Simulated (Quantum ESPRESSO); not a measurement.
ScF3: equation of state with r2SCAN

The system is ScF3.

```
Sc F
1.0
     4.01245    0.00000    0.00000
     0.00000    4.01245    0.00000
     0.00000    0.00000    4.01245
Sc F
1 3
Direct
  0.00000 0.00000 0.00000
  0.00000 0.00000 0.50000
  0.00000 0.50000 0.00000
  0.50000 0.00000 0.00000
```

```json
{
 "Program": "Quantum ESPRESSO 7.5",
 "Task": "equation of state",
 "Functional": "r2SCAN",
 "Potentials or basis": "SG15 PBE 1.2",
 "Cutoff": "1197 eV",
 "Density cutoff": "4789 eV",
 "k mesh": "5 × 5 × 5",
 "Occupations": "fermi-dirac, width 0.05 eV",
 "Spin": "no spin polarisation"
}
```

The equilibrium volume is 16.36 Å³/atom. The bulk modulus is 98 GPa. The pressure derivative of the bulk modulus is 4.4.

Energy against volume, from the lowest point:
| volume (Å³/atom) | energy (meV/atom) |
| --- | --- |
| 15.181 | 29.59 |
| 15.504 | 14.91 |
| 15.827 | 5.42 |
| 16.150 | 0.61 |
| 16.473 | 0.00 |
| 16.796 | 3.17 |
| 17.119 | 9.74 |

All runs of the series together: 13 min on 2 threads of Intel(R) Xeon(R) 6975P-C (Granite Rapids), with other jobs on the host.

Caveat: the potentials were made for another functional, which shifts forces and pressure. Zero-point motion and thermal expansion aren't in these numbers.
